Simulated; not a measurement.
How far is PAW off for SnP?

```yaml
crystal:
  lattice:
    - [-1.92034, 1.92034, 3.03504]
    - [1.92034, -1.92034, 3.03504]
    - [1.92034, 1.92034, -3.03504]
  atoms:
    - { symbol: Sn, position: [0.00061, 0.00061, 0.00000] }
    - { symbol: P, position: [0.57139, 0.57139, 0.00000] }
```

Atoms are numbered in the order listed.

Conventional cell: a = 3.841 Å, b = 3.841 Å, c = 6.070 Å, α = 90.00°, β = 90.00°, γ = 90.00°. Sn (atom 1) has 5 P at 2.61 to 2.75 Å as nearest neighbours. P (atom 2) is surrounded by 5 Sn at 2.61 to 2.75 Å.

The cell is the one relaxed in the Materials Project (mp-7526), not relaxed further here; entries there can be hypothetical.

Spin–orbit coupling is left out, though it moves levels of the heavy atoms by tenths of an eV or more.

Methods: DFT, r2SCAN, PAW with the program's default frozen-core files, scalar-relativistic; DFT, r2SCAN, all-electron PAW with datasets made for the crystal, scalar-relativistic; DFT, r2SCAN, all-electron LAPW, scalar-relativistic.

For PAW: a Γ-centred 12×12×12 k mesh, Fermi–Dirac smearing of 0.08 eV, cutoff 500 eV, no spin polarisation; the PAW files were made with PBE, and the program remakes their frozen cores for this functional. The crystal-made all-electron datasets (AE datasets) take a cutoff of 240 eV at this cell. LAPW targets a basis error of 0.5 meV/atom. The runs share mesh, smearing and spin set-up. Plane-wave (PAW) pressures include the program's estimate of the Pulay term.

Stress and pressure are positive in compression.

Spin–orbit coupling is left out, which moves gradients at and beside heavy atoms by some per cent and at worst by a factor of two.

In a metal, gradients converge slowly with the k mesh: the values move by tens of per cent from one mesh to another, at times in sign, so only the comparison on one mesh counts.

Levels count from the Fermi level.

| quantity | PAW | AE datasets | LAPW |
| --- | --- | --- | --- |
| pressure (GPa) | -0.15 | -0.16 | -0.15 |
| stress xx (GPa) | -0.35 | -0.35 | -0.35 |
| stress zz (GPa) | 0.24 | 0.24 | 0.24 |
| force on Sn1, z (eV/Å) | 0.017 | 0.017 | 0.016 |
| force on P2, z (eV/Å) | -0.017 | -0.017 | -0.016 |
| highest filled level at Γ (eV) | -1.253 | -1.253 | -1.253 |
| lowest empty level at Γ (eV) | 3.955 | 3.956 | 3.956 |
| highest filled level at P (eV) | -0.702 | -0.703 | -0.703 |
| lowest empty level at P (eV) | 2.792 | 2.793 | 2.792 |
| highest filled level at X (eV) | -3.096 | -3.096 | -3.096 |
| lowest empty level at X (eV) | 2.022 | 2.022 | 2.022 |
| field gradient Vzz at Sn1 (10²¹ V/m²) | ? | ? | – |
| field gradient Vzz at P2 (10²¹ V/m²) | -2.18 | -2.20 | – |

Task: Fill in "PAW" for the row "field gradient Vzz at Sn1 (10²¹ V/m²)".

Result: -3.21.

Task: What belongs in the row "field gradient Vzz at Sn1 (10²¹ V/m²)", column "AE datasets"?

Result: -3.34.

Run times: 3 timed runs behind this (inputs of 2 atoms) needed 40 to 61 s of wall time each, on one thread (processor not recorded). The program was a development build.
